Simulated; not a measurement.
# Al2Ru: elastic constants, part 2 of 3

The task, for Al2Ru: relax the cell, tighten the relaxation for response calculations and compute the elastic constants.

DFT PBE, scalar-relativistic, plane waves, PAW. The steps go on from the part before.

## Step 4: Relaxing to 0.001 eV/Å

Response functions are second derivatives at a minimum, so forces and stress are first brought close to zero on the mesh and occupations that the response runs use.

Contents of input.yaml:

```yaml
crystal:
  lattice:
    - [0.0, 4.0263163979, 4.4177032845]
    - [2.3690657547, 0.0, 4.4177032845]
    - [2.3690657547, 4.0263163979, 0.0]
  atoms:
    - { symbol: Al, position: [0.0790116648, 0.4209883352, 0.0790116648] }
    - { symbol: Al, position: [0.4209883352, 0.0790116648, 0.4209883352] }
    - { symbol: Al, position: [0.1709883352, 0.8290116648, 0.1709883352] }
    - { symbol: Al, position: [0.8290116648, 0.1709883352, 0.8290116648] }
    - { symbol: Ru, position: [0.75, 0.75, 0.75] }
    - { symbol: Ru, position: [0.5, 0.5, 0.5] }
basis:
  ecutwfc: 420
kpoints:
  mp_grid: { grid: [10, 10, 10] }
hamiltonian:
  xc: pbe
scf:
  occupations: { method: gaussian, width: 0.01 }
output:
  forces: true
  stress: true
  eigenvalues: true
relax:
  adjacent_minimum: "off"
  f_tol: 0.001
  max_steps: 60
  cell: { stress_tol: 0.01 }
```

Command:

```sh
$ dft run input.yaml --threads 2 --pin off --max-ram 5120MiB --backend cpu --events-out ev --progress --plain --runs-dir out
```

Standard output:

```text
Warning: RAYON_NUM_THREADS=2 ignored (pool sized by the plan → 2); use --threads N
Engine: dft, x86_64-unknown-linux-gnu
Pseudopotentials: kind: paw
Pseudopotential: Al, paw, valence charge 3, recommended cutoff 420 eV (normal), Al.paw
Pseudopotential: Ru, paw, valence charge 16, recommended cutoff 420 eV (normal), Ru.paw
Functional definition: PBE
  parameter kappa = 0.804
  parameter beta = 0.06672455060314922
  exchange = pbe_x(kappa = kappa, mu = beta*pi^2/3)
  correlation = pbe_c(beta = beta)
Crystal: 6 atoms, lattice volume = 84.277 Å³
Basis set: ecut = 420 eV, 1633 PW (Γ), exchange–correlation on 80×72×64 points (8 copies of the dense FFT grid, shifted against one another)
Bands: 28, of which v1, the nominal top of the filled ones, is band 22 counted from 1 (21 counted from 0)
Symmetry: 8 space group operations
Space group: Fddd (ITA 70), of the structure as read, at distance tolerance 4.4e-5 Å
k-points: 171 of 1000
Non-local potential: Al, projectors of the file, l = 0: 2, l = 1: 2, l = 2: 1
Non-local potential: Ru, projectors of the file, l = 0: 3, l = 1: 2, l = 2: 2, l = 3: 1
PAW form: soft (Blöchl's): semilocal exchange-correlation on the pseudo side does not see the compensation charge
PAW one-centre angular grid: Al, 110 points (default); XC on 64 Gauss nodes
PAW one-centre angular grid: Ru, 590 points (default); XC on 64 Gauss nodes
Initial density: superposition of atomic densities (neutral atoms: chi_scale 0, normalization atom), corrected by the library's trained network
Initial wavefunctions: pseudopotential atomic-orbital guess
Functional: x = pbe(κ = 0.804, μ = 0.2195149727645171), c = pbe(β = 0.06672455060314922)
SCF iter   1: F=—  HF=-13911.548014 eV  |F-HF|=—  |Δ(HF+E_count)|=         —  Δρ=3.73e-3  dr2=1.11e-2  ethr=1.77e-3  ⟨swp⟩=7.0  Hψ=22613  notcnv=0
preconditioner: auto → none  [insulator: Δε(μ)=0.135 eV  Ē_g=6.389 eV  σ=0.010 eV  W_gap=1.00  n_scr=16 (ndim 8)  ℏωp=21.4 eV  f_vac=0.000  D(μ)=0.00/eV (n_scr^D=0)  ε∞_Penn≈12.2]
SCF iter   2: F=—  HF=-13911.547119 eV  |F-HF|=—  |Δ(HF+E_count)|=   8.94e-4  Δρ=1.55e-3  dr2=8.99e-4  ethr=2.51e-5  ⟨swp⟩=2.4  Hψ=9467  notcnv=0  defer=247
SCF iter   3: F=—  HF=-13911.547404 eV  |F-HF|=—  |Δ(HF+E_count)|=   2.85e-4  Δρ=4.12e-4  dr2=4.49e-5  ethr=2.04e-6  ⟨swp⟩=2.3  Hψ=7693  notcnv=0  defer=247
SCF iter   4: F=—  HF=-13911.547400 eV  |F-HF|=—  |Δ(HF+E_count)|=   3.72e-6  Δρ=2.47e-5  dr2=3.94e-7  ethr=1.02e-7  ⟨swp⟩=2.2  Hψ=7119  notcnv=0  defer=247
iter 5 did not close the SCF: its close was put off for the readings that it lacked (scf_convergence_deferred on its scf_iter line)
SCF iter   5: F=-13911.547400 eV  HF=-13911.547400 eV  |F-HF|=4.75e-10  |Δ(HF+E_count)|=   4.55e-8  Δρ=6.03e-6  dr2=1.22e-8  ethr=8.96e-10  ⟨swp⟩=2.5  Hψ=7943  notcnv=0  defer=247
SCF iter   6: F=-13911.547400 eV  HF=-13911.547400 eV  |F-HF|=3.97e-10  |Δ(HF+E_count)|=   2.30e-9  Δρ=1.02e-6  dr2=6.28e-10  ethr=2.78e-11  ⟨swp⟩=5.5  Hψ=17441  notcnv=0
SCF 1 converged in 6 iterations: F = -13911.547400 eV  dr2 = 6.28e-10
relax step   1: F+E_penalty+E_count = -13911.54740009 eV  Δ(F+E_penalty+E_count) = +0.000e0 eV  max|allowed force component| = 3.294e-3 eV/Å  Δτ_max = 0.0000 Å  P = -0.013 GPa  Ω = 84.277 Å³  (6 SCF iters, dr2 threshold 1.00e-7 eV, accepted)
Crystal: 6 atoms, lattice volume = 84.267 Å³
Initial density: handed on by an earlier stage of this run
Initial wavefunctions: those handed on with the density
iter 1 solved again at ethr=4.26e-9 eV; its pass at ethr=3.10e-3 eV (dr2=1.88e-6 eV) is discarded
SCF iter   1: F=—  HF=-13911.547447 eV  |F-HF|=—  |Δ(HF+E_count)|=         —  Δρ=3.42e-5  dr2=1.92e-6  ethr=4.26e-9  ⟨swp⟩=2.0  Hψ=23973  notcnv=0
preconditioner: auto → none  [insulator: Δε(μ)=0.088 eV  Ē_g=6.393 eV  σ=0.010 eV  W_gap=1.00  n_scr=16 (ndim 8)  ℏωp=21.4 eV  f_vac=0.000  D(μ)=0.00/eV (n_scr^D=0)  ε∞_Penn≈12.2]
SCF iter   2: F=—  HF=-13911.547407 eV  |F-HF|=—  |Δ(HF+E_count)|=   3.97e-5  Δρ=7.51e-6  dr2=5.19e-8  ethr=4.26e-9  ⟨swp⟩=2.4  Hψ=6392  notcnv=0
SCF iter   3: F=—  HF=-13911.547407 eV  |F-HF|=—  |Δ(HF+E_count)|=   1.35e-8  Δρ=2.43e-6  dr2=4.46e-9  ethr=1.18e-10  ⟨swp⟩=2.1  Hψ=6412  notcnv=0
iter 4 did not close the SCF: its close was put off for the readings that it lacked (scf_convergence_deferred on its scf_iter line)
SCF iter   4: F=-13911.547407 eV  HF=-13911.547407 eV  |F-HF|=1.29e-10  |Δ(HF+E_count)|=  4.97e-10  Δρ=4.80e-7  dr2=1.73e-10  ethr=1.01e-11  ⟨swp⟩=2.2  Hψ=6333  notcnv=0
iter 5 did not close the SCF: its close was put off for the readings that it lacked (scf_convergence_deferred on its scf_iter line)
SCF iter   5: F=-13911.547407 eV  HF=-13911.547407 eV  |F-HF|=9.09e-12  |Δ(HF+E_count)|=  1.27e-11  Δρ=1.00e-7  dr2=7.31e-12  ethr=1.00e-12  ⟨swp⟩=1.5  Hψ=6121  notcnv=0
SCF iter   6: F=-13911.547407 eV  HF=-13911.547407 eV  |F-HF|=1.82e-12  |Δ(HF+E_count)|=  1.82e-12  Δρ=1.56e-8  dr2=1.52e-13  ethr=1.00e-12  ⟨swp⟩=1.6  Hψ=11031  notcnv=0
SCF 2 converged in 6 iterations: F = -13911.547407 eV  dr2 = 1.52e-13
relax step   2: F+E_penalty+E_count = -13911.54740726 eV  Δ(F+E_penalty+E_count) = -7.170e-6 eV  max|allowed force component| = 1.096e-3 eV/Å  Δτ_max = 0.0002 Å  P = +0.004 GPa  Ω = 84.267 Å³  energy of the carried Pulay correction = +4.188e-6 eV  (6 SCF iters, dr2 threshold 2.02e-9 eV, accepted)
Crystal: 6 atoms, lattice volume = 84.271 Å³
iter 1 solved again at ethr=1.58e-10 eV; its pass at ethr=3.10e-3 eV (dr2=6.95e-8 eV) is discarded
SCF iter   1: F=—  HF=-13911.547446 eV  |F-HF|=—  |Δ(HF+E_count)|=         —  Δρ=7.21e-6  dr2=7.81e-8  ethr=1.58e-10  ⟨swp⟩=2.0  Hψ=23893  notcnv=0
SCF iter   2: F=—  HF=-13911.547406 eV  |F-HF|=—  |Δ(HF+E_count)|=   3.94e-5  Δρ=2.35e-6  dr2=2.94e-9  ethr=1.58e-10  ⟨swp⟩=2.0  Hψ=7084  notcnv=0
SCF iter   3: F=—  HF=-13911.547406 eV  |F-HF|=—  |Δ(HF+E_count)|=  4.98e-10  Δρ=7.16e-7  dr2=1.90e-10  ethr=6.69e-12  ⟨swp⟩=2.5  Hψ=7135  notcnv=0
iter 4 did not close the SCF: its close was put off for the readings that it lacked (scf_convergence_deferred on its scf_iter line)
SCF iter   4: F=-13911.547406 eV  HF=-13911.547406 eV  |F-HF|=0.00e0  |Δ(HF+E_count)|=  1.82e-11  Δρ=7.76e-8  dr2=4.31e-12  ethr=1.00e-12  ⟨swp⟩=1.0  Hψ=4788  notcnv=0
iter 5 did not close the SCF: its close was put off for the readings that it lacked (scf_convergence_deferred on its scf_iter line)
SCF iter   5: F=-13911.547406 eV  HF=-13911.547406 eV  |F-HF|=0.00e0  |Δ(HF+E_count)|=    0.00e0  Δρ=1.48e-8  dr2=8.53e-14  ethr=1.00e-12  ⟨swp⟩=1.0  Hψ=4788  notcnv=0
iter 6 did not close the SCF: its close was put off for the readings that it lacked (scf_convergence_deferred on its scf_iter line)
SCF iter   6: F=-13911.547406 eV  HF=-13911.547406 eV  |F-HF|=3.64e-12  |Δ(HF+E_count)|=    0.00e0  Δρ=4.55e-9  dr2=8.32e-15  ethr=1.00e-12  ⟨swp⟩=1.0  Hψ=4788  notcnv=0
iter 7 did not close the SCF: its close was put off for the readings that it lacked (scf_convergence_deferred on its scf_iter line)
SCF iter   7: F=-13911.547406 eV  HF=-13911.547406 eV  |F-HF|=0.00e0  |Δ(HF+E_count)|=  1.82e-12  Δρ=1.22e-9  dr2=4.49e-16  ethr=1.00e-12  ⟨swp⟩=1.0  Hψ=4788  notcnv=0
SCF iter   8: F=-13911.547406 eV  HF=-13911.547406 eV  |F-HF|=3.64e-12  |Δ(HF+E_count)|=  1.82e-12  Δρ=2.03e-10  dr2=1.01e-17  ethr=1.00e-12  ⟨swp⟩=1.5  Hψ=10401  notcnv=0
SCF 3 converged in 8 iterations: F = -13911.547406 eV  dr2 = 1.01e-17
relax step   3: F+E_penalty+E_count = -13911.54740628 eV  Δ(F+E_penalty+E_count) = +9.827e-7 eV  max|allowed force component| = 1.619e-4 eV/Å  Δτ_max = 0.0001 Å  P = -0.003 GPa  Ω = 84.271 Å³  energy of the carried Pulay correction = +2.922e-6 eV  (8 SCF iters, dr2 threshold 7.51e-11 eV, accepted)
Initial wavefunctions: pseudopotential atomic-orbital guess (no wavefunctions were taken with the density)
iter 1 solved again at ethr=1.21e-7 eV; its pass at ethr=3.10e-3 eV (dr2=5.31e-5 eV) is discarded
SCF iter   1: F=—  HF=-13911.547442 eV  |F-HF|=—  |Δ(HF+E_count)|=         —  Δρ=5.74e-7  dr2=2.16e-10  ethr=1.21e-7  ⟨swp⟩=3.0  Hψ=34941  notcnv=0
eigensolver tolerance schedule: the retry pair's looser diagonalisation over-reported the residual by 245406.12 of it (diagonalisation noise at an unbounded share of the residual, at the tolerance the schedule requests for it); recorded, not acted on — ethr = c·dr2/N_el stays at c = 1.0e-1
SCF iter   2: F=—  HF=-13911.547403 eV  |F-HF|=—  |Δ(HF+E_count)|=   3.88e-5  Δρ=3.31e-7  dr2=1.12e-10  ethr=1.00e-12  ⟨swp⟩=3.0  Hψ=11302  notcnv=0
SCF iter   3: F=—  HF=-13911.547403 eV  |F-HF|=—  |Δ(HF+E_count)|=  1.09e-11  Δρ=1.93e-7  dr2=3.33e-11  ethr=1.00e-12  ⟨swp⟩=1.0  Hψ=4788  notcnv=0
iter 4 did not close the SCF: its close was put off for the readings that it lacked (scf_convergence_deferred on its scf_iter line)
SCF iter   4: F=-13911.547403 eV  HF=-13911.547403 eV  |F-HF|=0.00e0  |Δ(HF+E_count)|=  1.82e-12  Δρ=5.79e-8  dr2=2.35e-12  ethr=1.00e-12  ⟨swp⟩=1.0  Hψ=4788  notcnv=0
iter 5 did not close the SCF: its close was put off for the readings that it lacked (scf_convergence_deferred on its scf_iter line)
SCF iter   5: F=-13911.547403 eV  HF=-13911.547403 eV  |F-HF|=3.64e-12  |Δ(HF+E_count)|=    0.00e0  Δρ=1.08e-8  dr2=7.35e-14  ethr=1.00e-12  ⟨swp⟩=1.0  Hψ=4788  notcnv=0
iter 6 did not close the SCF: its close was put off for the readings that it lacked (scf_convergence_deferred on its scf_iter line)
SCF iter   6: F=-13911.547403 eV  HF=-13911.547403 eV  |F-HF|=0.00e0  |Δ(HF+E_count)|=    0.00e0  Δρ=3.30e-9  dr2=8.12e-15  ethr=1.00e-12  ⟨swp⟩=1.0  Hψ=4788  notcnv=0
iter 7 did not close the SCF: its close was put off for the readings that it lacked (scf_convergence_deferred on its scf_iter line)
SCF iter   7: F=-13911.547403 eV  HF=-13911.547403 eV  |F-HF|=0.00e0  |Δ(HF+E_count)|=  3.64e-12  Δρ=2.10e-9  dr2=3.42e-15  ethr=1.00e-12  ⟨swp⟩=1.0  Hψ=4788  notcnv=0
SCF iter   8: F=-13911.547403 eV  HF=-13911.547403 eV  |F-HF|=0.00e0  |Δ(HF+E_count)|=    0.00e0  Δρ=9.52e-10  dr2=7.60e-16  ethr=1.00e-12  ⟨swp⟩=2.0  Hψ=11768  notcnv=0
SCF 4 converged in 8 iterations: F = -13911.547403 eV  dr2 = 7.60e-16
relax step   4: F+E_penalty+E_count = -13911.54740321 eV  Δ(F+E_penalty+E_count) = +3.067e-6 eV  max|allowed force component| = 1.622e-4 eV/Å  Δτ_max = 0.0000 Å  P = -0.003 GPa  Ω = 84.271 Å³  stress off target by 4.98e-3 GPa  SCF on the basis re-selected at this cell (its energy is not comparable with the rows above)  (8 SCF iters)
basis re-selected at this cell: Δ(F+E_penalty+E_count) = +3.067e-6 eV, ΔP = -0.000 GPa vs the last step (what re-selecting the basis moved, of the pressure what is left beyond the Pulay correction that the steps carried, after the strain that the cell walked since its last selection, with what the two solves' SCF thresholds leave and, on support functions, any second-order correction that the steps lacked; it is no measure of the basis error at this ecutwfc). This SCF's stress stands 4.98e-3 GPa from its target on what of the cell is left free (relax.cell.stress_tol is 1.00e-2 GPa) and its largest allowed force component is 1.62e-4 eV/Å (relax.f_tol is 1.00e-3 eV/Å): within both
SCF converged after 8 iterations
Free energy (F): -13911.547403 eV
Harris-Foulkes:  -13911.547403 eV  (|F-HF|=0.00e0)
Internal energy: -13911.547403 eV  (E = F + TS)
E sigma→0 (E₀):  -13911.547403 eV
Fermi energy:    13.843752 eV
--- Per-component energies (eV) ---
  E_band       = -300.734101
  E_kinetic    = 1130.741737
  E_local      = -4242.866086  (includes V_loc(G=0)·N_el)
  E_nonlocal   = 728.509453
  E_hartree    = 1571.616135
  E_xc         = -544.557919
  E_vxc        = -600.176282  (∫ρ·V_xc dr)
  E_paw        = -8792.774168  (= ΣΔE_a)
  E_vpaw       = -460.174818  (= ΣTr[D̂ρ^β])
  E_aug_tail   = -0.000373  (compensation charges beyond the density's cutoff)
  E_ewald      = -3762.216182
  E_smearing   = -0.000000  (= −TS)
  E_closure    = -0.000000  (closes the sum)
  Σ components = -13911.547403   (vs F -13911.547403, Δ=0.00e0)
--- Forces (eV/Å), atoms counted from 1 ---
  atom   1  Al     0.00000000    -0.00016221    -0.00000000
  atom   2  Al    -0.00000000     0.00016221    -0.00000000
  atom   3  Al    -0.00000000     0.00016221     0.00000000
  atom   4  Al     0.00000000    -0.00016221     0.00000000
  atom   5  Ru     0.00000000    -0.00000000     0.00000000
  atom   6  Ru    -0.00000000     0.00000000    -0.00000000
  max |Σ_I F_I| component: 0.00e0 eV/Å
--- Stress (GPa, compression-positive) ---
       -0.000316      -0.000000      -0.000000
       -0.000000      -0.002587       0.000000
       -0.000000       0.000000      -0.004977
  P = ⅓ Tr σ = -0.0026 GPa (-0.026 kbar)
--- Band table (eV; the first three rows and the last of 171) ---
  k-point 0: bands = ["-58.7419", "-58.7307", "-28.8690", "-28.7911", "-28.7865", "-28.7375", "-28.7270", "-28.7248", "2.9201", "7.6986", "9.2629", "9.2966", "9.7883", "10.2164", "10.4264", "10.5081", "10.6252", "10.9421", "11.8607", "12.5798", "12.5942", "13.8002", "15.4559", "16.0637", "16.1161", "16.3183", "16.5132", "17.1694"]
  k-point 1: bands = ["-58.7417", "-58.7309", "-28.8680", "-28.7967", "-28.7818", "-28.7380", "-28.7271", "-28.7246", "3.0363", "7.7002", "8.8788", "9.3099", "9.5298", "10.4378", "10.5051", "10.6325", "10.8100", "10.9820", "11.7721", "12.5129", "12.6028", "13.3070", "15.3351", "15.5333", "16.0125", "16.2554", "16.5195", "17.4317"]
  k-point 2: bands = ["-58.7411", "-58.7315", "-28.8653", "-28.8045", "-28.7767", "-28.7391", "-28.7277", "-28.7239", "3.3797", "7.6586", "8.2676", "9.0590", "9.5277", "10.3535", "10.4539", "10.8143", "10.9936", "11.4681", "11.7022", "12.2613", "12.4730", "12.6829", "14.6704", "15.3801", "15.8690", "16.0064", "17.0147", "17.7124"]
  k-point 170: bands = ["-58.7363", "-58.7363", "-28.8313", "-28.8313", "-28.7698", "-28.7698", "-28.7183", "-28.7183", "4.8220", "4.8220", "8.7607", "8.7607", "10.1650", "10.1650", "10.4276", "10.4276", "11.4924", "11.4924", "12.2698", "12.2698", "12.4847", "12.4847", "15.9978", "15.9978", "16.1987", "16.1987", "17.3815", "17.3815"]
--- Relaxed structure (3 steps of the walk, 3 accepted, 1 SCFs on fresh bases) ---
  F+E_penalty+E_count = -13911.54740321 eV   max|allowed force component| = 1.622e-4 eV/Å   (the final SCF, on the basis selected at the relaxed cell)
  cell:  # Å, volume = 84.2705 Å³
    - [7.63981794268404e-34, 4.026397098499794, 4.417806748562744]
    - [2.3687667506302383, 1.0658659551971232e-20, 4.417806748562744]
    - [2.3687667506302383, 4.026397098499794, 9.714354489197925e-21]
  atoms:
    - { symbol: Al, position: [0.07905792579063459, 0.4209420742093654, 0.07905792579063459] }
    - { symbol: Al, position: [0.42094207420936547, 0.07905792579063453, 0.42094207420936547] }
    - { symbol: Al, position: [0.17094207420936547, 0.8290579257906345, 0.17094207420936547] }
    - { symbol: Al, position: [0.8290579257906345, 0.17094207420936547, 0.8290579257906345] }
    - { symbol: Ru, position: [0.7499999999999998, 0.7500000000000002, 0.75] }
    - { symbol: Ru, position: [0.5, 0.5, 0.5] }
```

Run time: 57 s. Hardware: 2 threads of Intel Xeon at 2.70GHz, shared host; peak memory 0.64 GiB.

The steps of the relaxation:

```csv
step,energy from step 1 (eV/cell),largest force component (eV/Å),pressure (GPa),volume (Å³)
1,0.0000,0.0033,-0.01,84.28
2,0.0000,0.0011,0.00,84.27
3,0.0000,0.0002,0.00,84.27
4,0.0000,0.0002,0.00,84.27
```

Step 1 is the start. Step 4 repeats the geometry before it on a plane-wave basis chosen anew for that cell, so its energy need not be comparable with the rows above.

Lengths and angles in the start's conventional setting:

|  | before | after | change |
| --- | --- | --- | --- |
| a (Å) | 4.738 | 4.738 | 0.0 % |
| b (Å) | 8.053 | 8.053 | 0.0 % |
| c (Å) | 8.835 | 8.836 | 0.0 % |
| volume (Å³/atom) | 14.05 | 14.05 | 0.0 % |
| shortest distance (Å) | 2.586 | 2.586 | 0.0 % |
| space group (0.01 Å) | Fddd | Fddd | same |

The run keeps the 8 symmetry operations of the start, so it could not have lowered the symmetry.

[end of part 2 of 3]
